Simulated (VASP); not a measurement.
# Te2Pd (P-3m1) in VASP: band structure with PBEsol

Aim: the band structure of Te2Pd with PBEsol.

Program: VASP 6.6.1. These are calculated values, not measurements. Logs are shortened: lines on timing, memory, paths and dates and some standing lists are left out, and cuts for length are marked.

### Step 1. The structure

The structure is trigonal, space group P-3m1 (No. 164). The conventional cell has a = 4.042 Å, b = 4.042 Å, c = 5.142 Å, α = 90.00°, β = 90.00°, γ = 120.00°. Te (site symmetry 3m) has 3 Pd at 2.66 Å as nearest neighbours. Around Pd (site symmetry -3m) lie 6 Te at 2.66 Å.

### Step 2. Band structure, PBEsol

Input file INCAR:

```
SYSTEM = Te2Pd
  ALGO = Normal
  EDIFF = 1E-6
  ENCUT = 520
  GGA = PS
  ISIF = 2
  ISMEAR = 0
  LASPH = .True.
  LCHARG = .False.
  LMAXMIX = 4
  LREAL = .False.
  LWAVE = .False.
  NBANDS = 18
  NELM = 80
  PREC = Accurate
  SIGMA = 0.02
```

Input file KPOINTS:

```
k-points
0
Gamma
  9 9 6
  0 0 0
```

Input file POSCAR:

```
Te2Pd
1.0
    4.0420000000      0.0000000000      0.0000000000
   -2.0210000000      3.5004746800      0.0000000000
    0.0000000000      0.0000000000      5.1420000000
Te Pd
2 1
Direct
    0.3333333300      0.6666666700      0.2500000000
    0.6666666700      0.3333333300      0.7500000000
    0.0000000000      0.0000000000      0.0000000000
```

Input file KPOINTS_OPT:

```
path GMKGALHA,LM,KH
15
line-mode
reciprocal
 0.0000000000  0.0000000000  0.0000000000  G
 0.5000000000  0.0000000000  0.0000000000  M

 0.5000000000  0.0000000000  0.0000000000  M
 0.3333333333  0.3333333333  0.0000000000  K

 0.3333333333  0.3333333333  0.0000000000  K
 0.0000000000  0.0000000000  0.0000000000  G

 0.0000000000  0.0000000000  0.0000000000  G
 0.0000000000  0.0000000000  0.5000000000  A

 0.0000000000  0.0000000000  0.5000000000  A
 0.5000000000  0.0000000000  0.5000000000  L

 0.5000000000  0.0000000000  0.5000000000  L
 0.3333333333  0.3333333333  0.5000000000  H

 0.3333333333  0.3333333333  0.5000000000  H
 0.0000000000  0.0000000000  0.5000000000  A

 0.5000000000  0.0000000000  0.5000000000  L
 0.5000000000  0.0000000000  0.0000000000  M

 0.3333333333  0.3333333333  0.0000000000  K
 0.3333333333  0.3333333333  0.5000000000  H
```

Potentials or basis: VASP PAW PBE potentials, release 64 (Te, Pd).

The run is started by

```console
> cat potpaw_PBE.64/Te/POTCAR potpaw_PBE.64/Pd/POTCAR > POTCAR
> mpirun -np 1 vasp_std > vasp.out
```

OUTCAR:

```text
SYSTEM = Te2Pd
   EDIFF = 1E-6
   ENCUT = 520
   GGA = PS
   ISIF = 2
   ISMEAR = 0
   LASPH = .True.
   LREAL = .False.
   NELM = 80
   PREC = Accurate

 ion  position               nearest neighbor table
   1  0.333  0.667  0.250-   3 2.66   3 2.66   3 2.66   2 3.47   2 3.47   2 3.47   2 3.47   2 3.47
                             2 3.47
   2  0.667  0.333  0.750-   3 2.66   3 2.66   3 2.66   1 3.47   1 3.47   1 3.47   1 3.47   1 3.47
                             1 3.47
   3  0.000  0.000  0.000-   1 2.66   2 2.66   1 2.66   2 2.66   2 2.66   1 2.66

  LATTYP: Found a hexagonal cell.
 ALAT       =     4.0420000000
 C/A-ratio  =     1.2721425037

  Lattice vectors:

 A1 = (   4.0420000000,   0.0000000000,   0.0000000000)
 A2 = (  -2.0210000000,   3.5004746800,   0.0000000000)
 A3 = (   0.0000000000,   0.0000000000,   5.1420000000)

Analysis of symmetry for initial positions (statically):
=====================================================================
 Subroutine PRICEL returns:
 Original cell was already a primitive cell.

 Routine SETGRP: Setting up the symmetry group for a
 hexagonal supercell.

 Subroutine GETGRP returns: Found 12 space group operations
 (whereof 12 operations were pure point group operations)
 out of a pool of 24 trial point group operations.

The static configuration has the point symmetry D_3d.

Analysis of symmetry for dynamics (positions and initial velocities):
=====================================================================
 Subroutine PRICEL returns:
 Original cell was already a primitive cell.

 Routine SETGRP: Setting up the symmetry group for a
 hexagonal supercell.

 Subroutine GETGRP returns: Found 12 space group operations
 (whereof 12 operations were pure point group operations)
 out of a pool of 24 trial point group operations.

The dynamic configuration has the point symmetry D_3d.

 Subroutine INISYM returns: Found 12 space group operations
 (whereof 12 operations are pure point group operations),
 and found     1 'primitive' translations

----------------------------------------------------------------------------------------

                                     Primitive cell

  volume of cell :      72.7537

  direct lattice vectors                    reciprocal lattice vectors
     4.042000000  0.000000000  0.000000000     0.247402276  0.142837771  0.000000000
    -2.021000000  3.500474680  0.000000000     0.000000000  0.285675542  0.000000000
     0.000000000  0.000000000  5.142000000     0.000000000  0.000000000  0.194476857

  length of vectors
     4.042000000  4.041999998  5.142000000     0.285675541  0.285675542  0.194476857

  position of ions in fractional coordinates (direct lattice)
     0.333333330  0.666666670  0.250000000
     0.666666670  0.333333330  0.750000000
     0.000000000  0.000000000  0.000000000

  ion indices of the primitive-cell ions
   primitive index   ion index
                 1           1
                 2           2
                 3           3

----------------------------------------------------------------------------------------

 KPOINTS: k-points

Automatic generation of k-mesh.
 Grid dimensions read from file:
 generate k-points for:    9    9    6

 Generating k-lattice:

  Cartesian coordinates                     Fractional coordinates (reciprocal lattice)
     0.027489142  0.015870863  0.000000000     0.111111111  0.000000000  0.000000000
     0.000000000  0.031741727  0.000000000     0.000000000  0.111111111  0.000000000
     0.000000000  0.000000000  0.032412810     0.000000000  0.000000000  0.166666667

  Length of vectors
     0.031741727  0.031741727  0.032412810

  Shift w.r.t. Gamma in fractional coordinates (k-lattice)
     0.000000000  0.000000000  0.000000000

 Subroutine IBZKPT returns following result:
 ===========================================

 Found     62 irreducible k-points:

 Following reciprocal coordinates:
            Coordinates               Weight
  0.000000  0.000000  0.000000      1.000000
  0.111111  0.000000  0.000000      6.000000
  0.222222 -0.000000  0.000000      6.000000
  0.333333  0.000000  0.000000      6.000000
  0.444444 -0.000000  0.000000      6.000000
  0.111111  0.111111  0.000000      6.000000
[... 16 lines left out ...]
  0.222222  0.111111  0.166667     12.000000
 -0.111111  0.333333  0.166667     12.000000
 [... further k-points ...]
   k-points           NKPTS =     62   k-points in BZ     NKDIM =     62   number of bands    NBANDS=     18
   number of dos      NEDOS =    301   number of ions     NIONS =      3
   total plane-waves  NPLWV =  36000
   dimension x,y,z NGX =    30 NGY =   30 NGZ =   40
   dimension x,y,z NGXF=    60 NGYF=   60 NGZF=   80
   ions per type =               2   1
   NGX,Y,Z   is equivalent  to a cutoff of  12.34, 12.34, 12.93 a.u.
   NGXF,Y,Z  is equivalent  to a cutoff of  24.68, 24.68, 25.86 a.u.
 SYSTEM =  Te2Pd
   PREC   = accura    normal or accurate (medium, high low for compatibility)
   ISTART =      0    job   : 0-new  1-cont  2-samecut
   ICHARG =      2    charge: 1-file 2-atom 10-const
   ISPIN  =      1    spin polarized calculation?
   LNONCOLLINEAR =      F non collinear calculations
   LSORBIT =      F    spin-orbit coupling
   LASPH  =      T    aspherical Exc in radial PAW
   ENCUT  =  520.0 eV  38.22 Ry    6.18 a.u.   7.52  7.52  9.56*2*pi/ulx,y,z
   NELM   =     80;   NELMIN=  2; NELMDL= -5     # of ELM steps
   EDIFF  = 0.1E-05   stopping-criterion for ELM
   LREAL  =      F    real-space projection
   EDIFFG = 0.1E-04   stopping-criterion for IOM
   NSW    =      0    number of steps for IOM
   IBRION =     -1    ionic relax: 0-MD 1-quasi-New 2-CG
   NFREE  =      0    steps in history (QN), initial steepest desc. (CG)
   ISIF   =      2    stress and relaxation
   ISYM   =      2    0-nonsym 1-usesym 2-fastsym
   POTIM  = 0.5000    time-step for ionic-motion
   TEBEG  =    0.0;   TEEND  =   0.0 temperature during run
   PSTRESS=    0.0 pullay stress
   NELECT =      22.0000    total number of electrons
   NUPDOWN=      -1.0000    fix difference up-down
   EMIN   =  10.00;   EMAX   =-10.00  energy-range for DOS
   EFERMI =   0.00;   METHOD = LEGACY
   ISMEAR =     0;   SIGMA  =   0.02  broadening in eV -4-tet -1-fermi 0-gaus
   EFERMI_NEDOS =   21; number of points for ismear=-14 and -15
   IALGO  =     38    algorithm
   IMIX   =      4    mixing-type and parameters
     AMIX     =   0.40;   BMIX     =  1.00
     AMIX_MAG =   1.60;   BMIX_MAG =  1.00
  volume/ion in A,a.u.               =      24.25       163.66
  Fermi-wavevector in a.u.,A,eV,Ry     =   1.098830  2.076488 16.428055  1.207428
  Thomas-Fermi vector in A             =   2.235214
   LORBIT       =      0    0 simple, 1 ext, 2 COOP (PROOUT), +10 PAW based schemes
   GGA     = PS    functional components
   LHFCALC =     F    Hartree Fock is set to
   AEXX    =    0.0000 exact exchange contribution
   IVDW    =     0    specifies the selected vdW correction
   LEPSILON=     F    determine dielectric tensor
   LRPA    =     F    only Hartree local field effects (RPA)
 non-spin polarized calculation
 Gauss-broadening in eV      SIGMA  =   0.02
  energy-cutoff  :      520.00
  volume of cell :       72.75
 maximum number of plane-waves:      1981
 NGX is ok and might be reduce to    30
   NGX = 15   NGY = 15   NGZ = 19

 number of electron      22.0000003 magnetization

 Free energy of the ion-electron system (eV)
  ---------------------------------------------------
  ext. energy  EPLUGINS =         0.00000000
  ---------------------------------------------------
  free energy    TOTEN  =       -14.07863990 eV

  energy without entropy =      -14.07853399  energy(sigma->0) =      -14.07858694

 E-fermi :   8.1843     XC(G=0): -10.6215

 val. band max:        8.1692773460   @ k =   0.1111   0.0000   0.5000
 cond. band min:       8.2219097623   @ k =   0.4444   0.1111   0.0000
 fundamental gap:      0.0526324164
 Fermi energy:         8.1843161360

 k-point     1 :       0.0000    0.0000    0.0000
  band No.  band energies     occupation
      1      -5.4585      2.00000
      2      -2.0769      2.00000
      3       2.0050      2.00000
      4       2.7861      2.00000
      5       2.7861      2.00000
      6       4.5808      2.00000
[... 10 lines left out ...]
     17      14.4539      0.00000
     18      17.6872      0.00000

 k-point     2 :       0.1111    0.0000    0.0000
  band No.  band energies     occupation
      1      -5.3337      2.00000
      2      -2.1486      2.00000
      3       2.1489      2.00000
      4       2.8538      2.00000
      5       2.8786      2.00000
      6       4.4968      2.00000
[... 10 lines left out ...]
     17      14.7388      0.00000
     18      16.4961      0.00000

 k-point     3 :       0.2222   -0.0000    0.0000
  band No.  band energies     occupation
      1      -4.9753      2.00000
      2      -2.3506      2.00000
      3       2.5527      2.00000
      4       3.0399      2.00000
      5       3.1139      2.00000
      6       4.1504      2.00000
[... 10 lines left out ...]
     17      15.3307      0.00000
     18      15.4150      0.00000

 k-point     4 :       0.3333    0.0000    0.0000
  band No.  band energies     occupation
      1      -4.4394      2.00000
      2      -2.6636      2.00000
      3       2.8603      2.00000
      4       3.2399      2.00000
      5       3.2773      2.00000
      6       3.8849      2.00000
[... 375 lines left out ...]
      4       2.9795      2.00000
      5       3.3955      2.00000
      6       4.2670      2.00000
[... 10 lines left out ...]
     17      15.2350      0.00000
     18      15.9505      0.00000

 k-point    23 :       0.2222    0.1111    0.1667
  band No.  band energies     occupation
      1      -4.5255      2.00000
      2      -2.7268      2.00000
      3       2.6077      2.00000
      4       3.1858      2.00000
      5       3.5429      2.00000
      6       4.0299      2.00000
[... 10 lines left out ...]
     17      15.5944      0.00000
     18      16.2140      0.00000

 k-point    24 :      -0.1111    0.3333    0.1667
  band No.  band energies     occupation
      1      -4.5441      2.00000
      2      -2.6685      2.00000
      3       2.4294      2.00000
      4       3.1058      2.00000
      5       3.5188      2.00000
      6       3.8385      2.00000
[... 10 lines left out ...]
     17      15.2709      0.00000
     18      16.5315      0.00000

 [... further k-points ...]

------------------------ aborting loop because EDIFF is reached ----------------------------------------

  FORCE on cell =-STRESS in cart. coord.  units (eV):
  Direction    XX          YY          ZZ          XY          YZ          ZX
  --------------------------------------------------------------------------------------
  -------------------------------------------------------------------------------------
  Total        0.9375826      0.9375826      0.6219004     -0.0000000      0.0000000      0.0000000
  in kB       20.6473731     20.6473731     13.6954428     -0.0000000      0.0000000      0.0000000
  external PRESSURE =      18.3300630 kB  Pullay stress =       0.0000000 kB

 VOLUME and BASIS-vectors are now :
 -----------------------------------------------------------------------------
  energy-cutoff  :      520.00
  volume of cell :       72.75
      direct lattice vectors                 reciprocal lattice vectors
     4.042000000  0.000000000  0.000000000     0.247402276  0.142837771  0.000000000
    -2.021000000  3.500474680  0.000000000     0.000000000  0.285675542  0.000000000
     0.000000000  0.000000000  5.142000000     0.000000000  0.000000000  0.194476857

 POSITION                                       TOTAL-FORCE (eV/Angst)
 -----------------------------------------------------------------------------------
     -0.00000      2.33365      1.28550         0.000000      0.000000      0.693935
      2.02100      1.16682      3.85650        -0.000000      0.000000     -0.693935
      0.00000      0.00000      0.00000         0.000000      0.000000      0.000000
 -----------------------------------------------------------------------------------
    total drift:                                0.000000      0.000000      0.000000

  FREE ENERGIE OF THE ION-ELECTRON SYSTEM (eV)
  ---------------------------------------------------
  free  energy   TOTEN  =       -14.0786398964 eV

  energy  without entropy=      -14.0785339925  energy(sigma->0) =      -14.07858694
```

Wall time 63 s (1 thread of Intel Xeon 6975P-C (Granite Rapids), shared host); peak memory 0.27 GiB.

What came out:

```yaml
Free_energy: -14.0786 eV
Pressure: 1.8 GPa
Largest_force: 0.694 eV/Å
Band_gap_along_the_path: none (metal or under the smearing width)
```

Forces on the atoms (eV/Å):
```
Te   0.000  0.000  0.694
Te   0.000  0.000 -0.694
Pd   0.000  0.000  0.000
```

Levels at the corners of the path, in eV from the Fermi level:
```csv
point,band 9,band 10,band 11,band 12,band 13,band 14
Γ,-0.15,-0.15,0.90,0.90,1.80,2.99
M,-3.19,-2.95,-2.45,0.18,2.41,3.72
M,-3.19,-2.95,-2.45,0.18,2.41,3.72
K,-1.81,-1.81,-1.58,-0.33,-0.33,3.91
K,-1.81,-1.81,-1.58,-0.33,-0.33,3.91
Γ,-0.15,-0.15,0.90,0.90,1.80,2.99
Γ,-0.15,-0.15,0.90,0.90,1.80,2.99
A,-0.84,-0.78,-0.78,1.90,1.90,4.53
A,-0.84,-0.78,-0.78,1.90,1.90,4.53
L,-2.98,-2.24,-0.32,0.46,1.28,4.72
L,-2.98,-2.24,-0.32,0.46,1.28,4.72
H,-3.36,-2.67,-2.67,2.46,2.46,7.14
H,-3.36,-2.67,-2.67,2.46,2.46,7.14
A,-0.84,-0.78,-0.78,1.90,1.90,4.53
L,-2.98,-2.24,-0.32,0.46,1.28,4.72
M,-3.19,-2.95,-2.45,0.18,2.41,3.72
K,-1.81,-1.81,-1.58,-0.33,-0.33,3.91
H,-3.36,-2.67,-2.67,2.46,2.46,7.14
```

Caveat: the PAW data sets were made with another functional, which shifts forces and pressure a little; spin-orbit coupling is left out, which moves the levels of the heavy elements; the cell's inner coordinates are idealised or old, which leaves forces on the atoms.
